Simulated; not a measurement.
SrTe, DFT, PBE, PAW with the program's default frozen-core files, scalar-relativistic, on 1 thread of AMD EPYC 7B13 (Zen 3) (shared host).

Command: `dft run input.yaml --threads 1 --pin off --max-ram 2048MiB --backend cpu --events-out ev --progress --plain --runs-dir out`

```yaml
crystal:
  lattice:
    - [4.087916, 0.0, 0.0]
    - [0.0, 4.087916, 0.0]
    - [0.0, 0.0, 4.087916]
  atoms:
    - { symbol: Sr, position: [0.0, 0.0, 0.0] }
    - { symbol: Te, position: [0.5, 0.5, 0.5] }
kpoints:
  mp_grid: { grid: [7, 7, 7] }
  band_path:
    path:
      - [0.0, 0.0, 0.0]
      - [0.0, 0.5, 0.0]
      - [0.5, 0.5, 0.0]
      - [0.0, 0.0, 0.0]
      - [0.5, 0.5, 0.5]
      - [0.0, 0.5, 0.0]
      - [0.5, 0.5, 0.5]
      - [0.5, 0.5, 0.0]
    npoints: 6
scf:
  occupations: { method: fermi_dirac, width: 0.03 }
hamiltonian:
  xc: pbe
  pseudopotentials: { kind: paw }
output:
  forces: true
  stress: true
  eigenvalues: true
  efg: { contact_densities: true }
  populations: true
  write_density: true
  write_potential: true
  elf: true
  volumetric_format: npy
```

(1) How large is the problem that the program sets up?

(2) About how long does it take?

## Answers

(1) 20 irreducible k-points, 1357 plane waves at Γ, 17 bands.

(2) 4 s of wall time for 6 SCF iterations. Times on shared machines scatter by tens of per cent.
